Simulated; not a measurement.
**SiO2 with indium replacing Si: field gradients at two levels of theory**

Cell: a supercell of SiO2 (cristobalite type, P4_12_12) built from a structure deposited in the COD, with the ions relaxed around the defect (PBE).

```
In Si O
1.0
    -4.98200    4.98200    6.96300
     4.98200   -4.98200    6.96300
     4.98200    4.98200   -6.96300
In Si O
1 15 32
Cartesian
  1.2580 1.2568 0.0011
  1.5983 1.5989 6.9646
  1.6180 6.5761 0.0045
  6.5762 1.6184 -0.0013
  0.9431 3.9961 1.4550
  6.0290 -0.8838 1.7441
  0.8266 -1.1723 1.9774
  1.1002 -0.8802 8.7478
  3.3790 3.3779 3.2387
  3.3777 3.3792 -3.2354
  3.5588 -1.4229 3.4833
  -1.3972 3.5843 3.4822
  4.0976 1.0473 5.2223
  -0.9849 5.9245 5.5098
  -1.1724 0.8268 11.9518
  -0.8805 1.1004 5.1813
  0.4815 0.3764 1.6818
  1.2715 0.6566 8.2483
  1.4197 5.5416 1.2478
  6.2700 0.6484 1.2660
  1.9995 3.1807 2.4060
  6.9474 -1.1998 3.0472
  1.9886 -1.2351 3.1178
  2.0274 -1.1705 10.0492
  3.0728 4.4777 4.4056
  3.8713 4.5329 -2.2075
  3.9086 -0.5033 4.7709
  -0.9654 4.4771 4.7659
  3.1391 1.3976 6.4863
  3.2547 0.8480 -0.0254
  8.0643 1.3207 -0.5961
  3.1480 6.4982 -0.5289
  3.7818 1.9656 3.9192
  -1.8012 6.9816 4.5602
  -1.2348 1.9889 10.8116
  -1.1711 2.0272 3.8797
  4.5328 3.8713 2.2108
  4.4773 3.0733 -4.4025
  4.4785 -1.0724 2.1960
  -0.5056 4.0137 2.1967
  0.8514 3.2539 0.0268
  1.3968 3.1395 7.4431
  1.3205 8.0641 0.5994
  6.4981 3.1484 0.5320
  0.6563 1.2722 5.6807
  5.3582 -4.5012 5.2840
  5.5421 1.4203 -1.2450
  5.6300 1.2880 5.7002
```

Atom numbers follow the list; atoms alike are taken as one site, whose name carries the number of the first.

First run. Level of theory: DFT, PBE, plane waves and PAW, scalar-relativistic, collinear spin, 420 eV cutoff, Γ-centred 3×3×3 k-points, Fermi–Dirac smearing 0.01 eV. Start moments as typed (μB): 1 on each In, none on the rest.

```csv
site,atom,V_zz (10²¹ V/m²),η,m (μB)
In,1,-2.64,0.61,0.00
Si11,11,0.70,0.62,0.00
O17,17,4.63,0.57,0.14
O18,18,9.60,0.15,0.00
O19,19,8.86,0.28,0.01
O20,20,9.65,0.16,0.00
O22,22,9.91,0.13,0.00
O23,23,8.62,0.22,0.06
O25,25,8.46,0.22,0.03
O26,26,10.03,0.07,0.00
O28,28,9.08,0.14,0.03
O29,29,9.59,0.15,0.00
O30,30,5.96,0.33,0.08
O32,32,9.58,0.14,0.00
```

Second run. The same atoms and settings, except that the functional is r2SCAN and the cutoff is 500 eV.

Problem. What does the second run give?

Solution. 

```tsv
site	atom	V_zz	η	change of V_zz	m (μB)
In	1	-2.94	0.55	-0.30	0.00
Si11	11	0.73	0.51	+0.03	0.00
O17	17	3.98	0.97	-0.65	0.16
O18	18	9.48	0.15	-0.12	0.00
O19	19	8.77	0.29	-0.09	0.01
O20	20	9.53	0.17	-0.12	0.00
O22	22	9.77	0.13	-0.14	0.00
O23	23	8.45	0.26	-0.17	0.07
O25	25	8.35	0.22	-0.11	0.03
O26	26	9.90	0.07	-0.13	0.00
O28	28	8.99	0.14	-0.09	0.03
O29	29	9.47	0.14	-0.12	0.00
O30	30	5.75	0.37	-0.21	0.09
O32	32	9.47	0.14	-0.11	0.00
```

The largest change of V_zz is on O17, from 4.63 to 3.98. In per cent, |V_zz| changes by +12 on In, -14 to -1 on O (all sites that start above 2). Where |V_zz| stays above 0.1, η moves most on O17, from 0.57 to 0.97. The table leaves out 13 of the 27 sites, with |V_zz| up to 9.54; their tensors move by 0.12 at most along any direction. The statements above cover all sites.

The defect repeats with the cell of 48 atoms, so it feels its images: sites between two images don't show the values beside a lone defect, and zeros or small values of η there can come from the images' arrangement. O and Si carry a gradient in the pure host already, so the values there aren't the defect's effect alone. The defect cell has no gap above 0.1 eV on its mesh, so the values can hang on the smearing and the k-mesh. Without spin–orbit coupling (the program notes it for In) the gradients can shift by some per cent, and by up to a factor of two, as the program warns. The run lost most of its start moments on In; a state with other moments may lie lower.
For the first run: The centre was started off its lattice site, so that it could distort.
For the second run: The program didn't check the stability of this electronic state in full, so a lower one may lie near.

Cost: of two timed runs behind this (inputs of 48 atoms), the shorter needed 6.5 min of wall time and the longer 23 min, on 4 threads of Intel Xeon Platinum 8488C (Sapphire Rapids). Launch command: `dft run input.yaml --threads 4 --pin off --max-ram 10240MiB --backend cpu --events-out ev --progress --plain --runs-dir out`. The machines were shared, and the program was a development build.
